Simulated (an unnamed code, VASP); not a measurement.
Two plane-wave programs on MgSi

INCAR

```
PREC = Accurate
ENCUT = 600
EDIFF = 1E-6
ISMEAR = -1
SIGMA = 0.05
LREAL = False
LASPH = True
NELM = 60
ALGO = Fast
ISIF = 3
LWAVE = False
LCHARG = False
GGA = B5
ALDAX = 1.0
AGGAX = 1.0
AGGAC = 1.0
ALDAC = 0.0
IVDW = 13
VDW_S6 = 1.0
VDW_S8 = 2.34076671
VDW_A1 = 0.44488865
VDW_A2 = 4.0933009
IBRION = 2
NSW = 40
EDIFFG = -0.01
```

Contents of KPOINTS:

```
regular mesh
0
Gamma
  9 9 7
```

POSCAR

```
MgSi
1.0
    2.9083940000      0.0000000000      0.0000000000
    0.0000000000      2.9083940000      0.0000000000
    0.0000000000      0.0000000000      4.1034270000
Si Mg
1 1
Direct
    0.5000000000      0.5000000000      0.5000000000
    0.0000000000      0.0000000000      0.0000000000
```

input.yaml

```yaml
crystal:
  lattice:
    - [2.908394, 0.0, 0.0]
    - [0.0, 2.908394, 0.0]
    - [0.0, 0.0, 4.103427]
  atoms:
    - { symbol: Si, position: [0.5, 0.5, 0.5] }
    - { symbol: Mg, position: [0.0, 0.0, 0.0] }
hamiltonian:
  xc: blyp
  pseudopotentials: { kind: paw }
  dispersion: d4
kpoints:
  mp_grid: { grid: [9, 9, 7] }
scf:
  occupations: { method: fermi_dirac, width: 0.05 }
output:
  forces: true
  stress: true
  eigenvalues: true
  write_density: true
  write_potential: true
  elf: true
  volumetric_format: npy
relax:
  f_tol: 0.01
  max_steps: 40
  cell: { stress_tol: 0.05 }
```

The cell comes from a database or a generator and needn't be the stable form of this composition.

Alike in both runs: task relaxation of cell and atoms; functional BLYP; dispersion D4; k mesh 9 × 9 × 7; occupations fermi-dirac, width 0.05 eV; no spin polarisation.

```csv
,VASP,unnamed code
version,VASP 6.6.1,unnamed code
potentials or method,"VASP PAW PBE potentials, release 64 (Si, Mg)",unnamed-code PAW
plane-wave cutoff (eV),600,420
valence electrons in the cell,6,14
```

VASP gave:

```
gap on the k mesh at the Fermi level, each at its own relaxed structure (eV) : none
relaxed volume (Å³/atom)                                                     : 17.34
relaxed cell length with the largest relative difference (Å)                 : 3.872
energy change over the relaxation (meV/atom)                                 : -28
```

Problem. What did the unnamed code give for the same quantities?

Solution. gap on the k mesh at the Fermi level, each at its own relaxed structure (eV): none; relaxed volume (Å³/atom): 17.34; relaxed cell length with the largest relative difference (Å): 3.873; energy change over the relaxation (meV/atom): -27.

A gap of «none» marks a metal or a gap that the smearing closes. The two sets of potentials don't hold the same shells in valence.

Caveats: pairwise dispersion overbinds metals, which lowers pressure and volume; the PAW data sets were made with another functional, which shifts forces and pressure a little (VASP); the plane-wave basis is chosen anew once the cell has moved, so the energies of steps on either side of that aren't comparable (unnamed code); the PAW data sets come from PBE, with cores solved anew for the run's functional, which leaves a small shift of forces and pressure (unnamed code).

Run times:

- unnamed code: 4 s of wall time on 2 threads of an Arm Neoverse V2, started by `dft run input.yaml --threads 2 --pin off --max-ram 5632MiB --backend cpu --events-out ev --progress --plain --runs-dir out`.

Each run was timed once on a shared host, so it is rough. The unnamed code's time covers its whole relaxation, of 5 steps. The unnamed code was a development build. These times show the scale of the cost.
